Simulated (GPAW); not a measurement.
AlN:

```
Al N
1.0
     3.11300    0.00000    0.00000
    -1.55650    2.69594    0.00000
     0.00000    0.00000    4.98100
Al N
2 2
Direct
  0.66667 0.33333 0.50000
  0.33333 0.66667 0.00000
  0.66667 0.33333 0.88000
  0.33333 0.66667 0.38000
```

| Property | Result |
| --- | --- |
| Program | GPAW 26.7.0 |
| Task | relaxation of cell and atoms |
| Functional | RPBE |
| Dispersion | D3(BJ) |
| Potentials or basis | the program's PAW data sets (release 1.2.1) made for this functional |
| Cutoff | 800 eV |
| Basis | pw |
| k mesh | 7 × 7 × 4 |
| Occupations | fermi-dirac, width 0.05 eV |
| Spin | no spin polarisation |

At the start: pressure -12.7 GPa; volume 10.45 Å³/atom.

Question: How do energy, volume and symmetry change on relaxing?

Answer: Over 6 steps the energy falls by 24.0 meV/atom and the volume is 9.82 Å³/atom (-6.0 %); space group P6_3mc (No. 186, to 0.05 Å).

Step by step:
```
step  energy change (eV)  largest force (eV/Å)  pressure (GPa)  volume (Å³)
   1              0.0000                0.1566          -12.66        41.80
   2             -0.0268                0.0966          -11.05        41.43
   3             -0.0931                0.1704            0.14        39.28
   4             -0.0951                0.0819           -0.29        39.35
   5             -0.0958                0.0206           -0.08        39.31
   6             -0.0959                0.0272            0.03        39.29
```

Final structure:
```
Al N
1.0
     3.05166    0.00000    0.00000
    -1.52583    2.64282    0.00000
     0.00000    0.00000    4.87209
Al N
2 2
Direct
  0.66667 0.33333 0.49860
  0.33333 0.66667 0.99860
  0.66667 0.33333 0.88140
  0.33333 0.66667 0.38140
```

Caveat: the real-space grid changes only in steps as the cell moves.

Timing: the RPBE+D3(BJ) cell relaxation behind this (4 atoms in its input) took 85 s of wall time on one thread of Arm Neoverse V1. The host was shared with other jobs, which can slow a run.
